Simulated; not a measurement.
Set up this calculation, as an ASE script.

```yaml
Task: equation of state
Functional: PBEsol
Dispersion: D3(BJ)+ATM
Potentials_or_basis: built-in PAW
Cutoff: 420 eV
Density_cutoff: 1680 eV
k_mesh: 10 × 10 × 6
Occupations: methfessel-paxton, width 0.01 eV
Spin: no spin polarisation
Driver: calculator
Conventional: yes
Eos: birch
```

The structure of Ti lies in Ti.cif:

```cif
data_Ti
_cell_length_a 2.95000000
_cell_length_b 2.95000000
_cell_length_c 4.68000000
_cell_angle_alpha 90.00000000
_cell_angle_beta 90.00000000
_cell_angle_gamma 120.00000000
_space_group_name_H-M_alt 'P6_3/mmc'
_space_group_name_Hall '-P 6c 2c'
_space_group_IT_number 194
loop_
_space_group_symop_operation_xyz
'x,y,z'
'-x,-y,-z'
'x-y,x,z+1/2'
'-x+y,-x,-z+1/2'
'-y,x-y,z'
'y,-x+y,-z'
'-x,-y,z+1/2'
'x,y,-z+1/2'
'-x+y,-x,z'
'x-y,x,-z'
'y,-x+y,z+1/2'
'-y,x-y,-z+1/2'
'-y,-x,-z+1/2'
'y,x,z+1/2'
'-x,-x+y,-z'
'x,x-y,z'
'-x+y,y,-z+1/2'
'x-y,-y,z+1/2'
'y,x,-z'
'-y,-x,z'
'x,x-y,-z+1/2'
'-x,-x+y,z+1/2'
'x-y,-y,-z'
'-x+y,y,z'
loop_
_atom_site_label
_atom_site_type_symbol
_atom_site_symmetry_multiplicity
_atom_site_Wyckoff_symbol
_atom_site_fract_x
_atom_site_fract_y
_atom_site_fract_z
_atom_site_occupancy
Ti1 Ti 2 c 0.6666666667 0.3333333333 0.7500000000 1
```

These files were run (other wordings do the same):

run.py

```python
import json

import ase.io
import numpy as np
from ase.calculators.calculator import CalculationFailed, Calculator
from ase.stress import full_3x3_to_voigt_6_stress
from ase.units import GPa
from ase.eos import EquationOfState

import dft as az

class DftCalculator(Calculator):
    implemented_properties = ["energy", "free_energy", "forces", "stress", "magmom"]

    def calculate(self, atoms, properties, system_changes):
        super().calculate(atoms, properties, system_changes)
        structure = atoms.copy()
        structure.set_constraint()
        structure.set_momenta(None)
        structure.set_masses(None)
        outcome = (
            az.Crystal.from_ase(structure)
            .calculation()
            .basis(xc_grid=2)
            .kpoints(10, 10, 6)
            .functional("pbesol", dispersion="d3bjatm")
            .pseudopotentials(kind="paw")
            .scf(extra_bands=4, tolerance=2e-10)
            .occupations(method="methfessel_paxton", width=0.01)
            .forces()
            .stress()
            .run(threads=2)
        )
        if not outcome.report["converged"]:
            raise CalculationFailed("SCF not converged")
        report = outcome.report
        self.results = {
            "free_energy": report["lagrangian_ev"],
            "energy": report["lagrangian_ev"],
            "forces": np.array(report["forces_ev_ang"]),
            "stress": -GPa * full_3x3_to_voigt_6_stress(report["stress_gpa"]),
            "magmom": report["magnetization_mub"],
        }

np.set_printoptions(precision=5, suppress=True, linewidth=110)
atoms = ase.io.read("Ti.cif")
atoms.info.pop("occupancy", None)
atoms.calc = DftCalculator()
cell = atoms.cell.copy()
volumes, energies = [], []
for x in (0.94, 0.96, 0.98, 1.0, 1.02, 1.04, 1.06):
    atoms.set_cell(cell * x ** (1 / 3), scale_atoms=True)
    volumes.append(atoms.get_volume() / len(atoms))
    energies.append(atoms.get_potential_energy() / len(atoms))
    print(f"x {x:.2f}  V = {volumes[-1]:.4f} A^3/atom  E = {energies[-1]:.6f} eV/atom  P = {-atoms.get_stress()[:3].mean() / GPa:.3f} GPa")
v0, e0, b0 = EquationOfState(volumes, energies, eos="birch").fit()
print(f"V0 = {v0:.4f} A^3/atom, E0 = {e0:.6f} eV/atom, B0 = {b0 / GPa:.2f} GPa")
```

Potentials or basis: built-in PAW.

Run with:

```bash
$ python run.py
```

It gave:

```json
{
  "Equilibrium volume": "15.99 Å³/atom (rough: see the caveat)",
  "Bulk modulus at fixed shape and positions": "119 GPa (rough)"
}
```

Caveat: the fit is doubtful: noisy points or a state that changes with volume; the minimum lies near or beyond the end of the volumes run; the cell was scaled at fixed shape and fractional positions, which overstates the stiffness of a crystal with free parameters, most of all of layers and chains.

Wall time 3.7 s on 2 threads of Intel(R) Xeon(R) 6975P-C (Granite Rapids) (shared host), peak memory 0.48 GiB.
